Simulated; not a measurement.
Density of states of MnPt (P4/mmm, a = 2.876 Å, b = 2.876 Å, c = 3.488 Å, α = 90.00°, β = 90.00°, γ = 90.00°), in states per eV and primitive cell, averaged over bins of 0.4 eV. Theory: DFT PBEsol, scalar-relativistic, plane waves, PAW.

Settings: cutoff 420 eV, Γ-centred mesh 14×14×12 on the computed 2-atom cell, Gaussian smearing of 0.10 eV; collinear spin from starting moments 4.12 0.48 μB.

The cell is relaxed at this level. The states (both spins) are summed by tetrahedra on a 21×21×18 mesh at the self-consistent density. Energies are bin centres; the table starts no lower than −8 eV and ends at 6 eV, or lower where the solved bands end.

It is a metal at this level.

| E − E_F (eV) | total | Mn 3d down | Mn 3d up | Pt 5d up | Pt 5d down | Pt 6s up | Mn 4s up |
| --- | --- | --- | --- | --- | --- | --- | --- |
| -7.85 | 0.23 | 0.00 | 0.00 | 0.01 | 0.00 | 0.07 | 0.05 |
| -7.45 | 0.30 | 0.00 | 0.01 | 0.02 | 0.01 | 0.09 | 0.05 |
| -7.05 | 0.41 | 0.00 | 0.01 | 0.04 | 0.02 | 0.12 | 0.06 |
| -6.65 | 0.61 | 0.01 | 0.05 | 0.13 | 0.04 | 0.15 | 0.07 |
| -6.25 | 1.06 | 0.01 | 0.14 | 0.38 | 0.07 | 0.16 | 0.09 |
| -5.85 | 1.72 | 0.05 | 0.25 | 0.69 | 0.29 | 0.09 | 0.10 |
| -5.45 | 2.31 | 0.07 | 0.38 | 0.90 | 0.56 | 0.06 | 0.12 |
| -5.05 | 2.77 | 0.11 | 0.43 | 1.06 | 0.90 | 0.05 | 0.03 |
| -4.65 | 2.91 | 0.16 | 0.35 | 0.86 | 1.28 | 0.03 | 0.02 |
| -4.25 | 2.83 | 0.15 | 0.41 | 0.91 | 1.19 | 0.03 | 0.02 |
| -3.85 | 3.02 | 0.13 | 0.67 | 1.05 | 0.98 | 0.05 | 0.03 |
| -3.45 | 3.19 | 0.13 | 0.85 | 0.91 | 1.04 | 0.05 | 0.04 |
| -3.05 | 2.61 | 0.15 | 0.67 | 0.54 | 1.01 | 0.03 | 0.06 |
| -2.65 | 2.96 | 0.21 | 0.67 | 0.42 | 1.46 | 0.02 | 0.03 |
| -2.25 | 3.39 | 0.13 | 1.50 | 0.69 | 0.84 | 0.02 | 0.03 |
| -1.85 | 2.88 | 0.11 | 1.45 | 0.59 | 0.51 | 0.02 | 0.02 |
| -1.45 | 2.53 | 0.11 | 1.31 | 0.66 | 0.26 | 0.02 | 0.02 |
| -1.05 | 2.63 | 0.19 | 1.39 | 0.70 | 0.11 | 0.02 | 0.03 |
| -0.65 | 2.15 | 0.18 | 0.81 | 0.83 | 0.08 | 0.03 | 0.03 |
| -0.25 | 1.47 | 0.19 | 0.53 | 0.46 | 0.07 | 0.03 | 0.05 |
| 0.15 | 1.09 | 0.55 | 0.13 | 0.09 | 0.10 | 0.04 | 0.05 |
| 0.55 | 1.63 | 1.05 | 0.08 | 0.06 | 0.24 | 0.04 | 0.04 |
| 0.95 | 2.14 | 1.33 | 0.06 | 0.07 | 0.37 | 0.06 | 0.04 |
| 1.35 | 2.03 | 1.33 | 0.05 | 0.07 | 0.23 | 0.07 | 0.05 |
| 1.75 | 2.20 | 1.60 | 0.04 | 0.05 | 0.20 | 0.06 | 0.05 |
| 2.15 | 1.92 | 1.42 | 0.03 | 0.04 | 0.15 | 0.06 | 0.05 |
| 2.55 | 1.97 | 1.44 | 0.03 | 0.03 | 0.20 | 0.05 | 0.05 |
| 2.95 | 0.72 | 0.35 | 0.02 | 0.03 | 0.05 | 0.05 | 0.04 |
| 3.35 | 0.67 | 0.27 | 0.02 | 0.02 | 0.03 | 0.04 | 0.04 |
| 3.75 | 0.67 | 0.23 | 0.01 | 0.01 | 0.03 | 0.04 | 0.04 |
| 4.15 | 0.56 | 0.14 | 0.01 | 0.01 | 0.02 | 0.03 | 0.03 |
| 4.55 | 0.54 | 0.10 | 0.01 | 0.01 | 0.02 | 0.05 | 0.03 |
| 4.95 | 0.49 | 0.07 | 0.01 | 0.01 | 0.01 | 0.05 | 0.03 |
| 5.35 | 0.49 | 0.05 | 0.01 | 0.01 | 0.01 | 0.06 | 0.04 |
| 5.75 | 0.48 | 0.04 | 0.01 | 0.01 | 0.01 | 0.06 | 0.06 |

The columns after the total are the main Löwdin projections on the occupied valence shells of the potentials; 2 others are left out. The rest of the total lies in those, in shells that are empty in the free atom, which aren't projected, and between the atoms.

Spin-orbit coupling is left out, which matters for the bands of heavy elements. Only parallel moments were tried here.

Only this magnetic start was tried.

Run times: 3 timed runs behind this took 1.6 to 70 s of wall time each, on 1 to 8 threads of Intel Xeon Platinum 8488C (Sapphire Rapids), where recorded. Some hosts were shared, so the times are rough. The program was a development build.
